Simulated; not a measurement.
**How much do the gradients of MgB12C2 depend on the method?**

Cell: a computed structure from the Materials Project (it need not be an observed phase).

Space group Imma (No. 74); a = 5.6043, b = 9.8069, c = 7.9181 Å.

```
site  Wyckoff  site symmetry       x       y       z
  Mg       4e            mm2  0.0000  0.7500  0.3628
  B3      16j              1  0.2604  0.5850  0.9480
  B4       8h            m..  0.5000  0.9063  0.6814
  B5      16j              1  0.3385  0.4360  0.6605
 B12       8h            m..  0.5000  0.8329  0.4793
   C       8h            m..  0.5000  0.8381  0.8709
```

One atom of each set is listed; the run and its k-mesh use a cell of 30 atoms with edges of 6.90, 6.90, 6.90 Å.

First run. Level of theory: DFT, PBE, plane waves and PAW, scalar-relativistic, 420 eV cutoff, Γ-centred 7×7×7 k-points, Fermi–Dirac smearing 0.05 eV.

```tsv
site	V_zz (10²¹ V/m²)	η
Mg	1.04	0.54
B3	-0.64	0.52
B4	-0.60	0.63
B5	-0.63	0.44
B12	-1.49	0.09
C	2.53	0.01
```

Second run. The same atoms and settings, except that the functional is r2SCAN and the cutoff is 500 eV.

Task: Given the first result, estimate the second.

Result: 

| site | V_zz | η | change of V_zz |
| --- | --- | --- | --- |
| Mg | 1.07 | 0.53 | +0.03 |
| B3 | -0.64 | 0.54 | 0.00 |
| B4 | -0.61 | 0.64 | -0.01 |
| B5 | -0.64 | 0.46 | -0.01 |
| B12 | -1.51 | 0.09 | -0.02 |
| C | 2.61 | 0.02 | +0.08 |

The largest change of V_zz is on C, from 2.53 to 2.61. In per cent, |V_zz| changes by +2 on Mg, 0 to +2 on B, +3 on C (all sites that start above 0.5).

Of two timed runs behind this (inputs of 30 atoms), the shorter needed 2.2 min of wall time and the longer 4.4 min, on one thread of Intel Xeon Platinum 8259CL (Skylake/Cascade Lake). Launch command: `dft run input.yaml --threads 1 --pin off --max-ram 2560MiB --backend cpu --events-out ev --progress --plain --runs-dir out`. The hosts were shared with other jobs. The program was a development build.
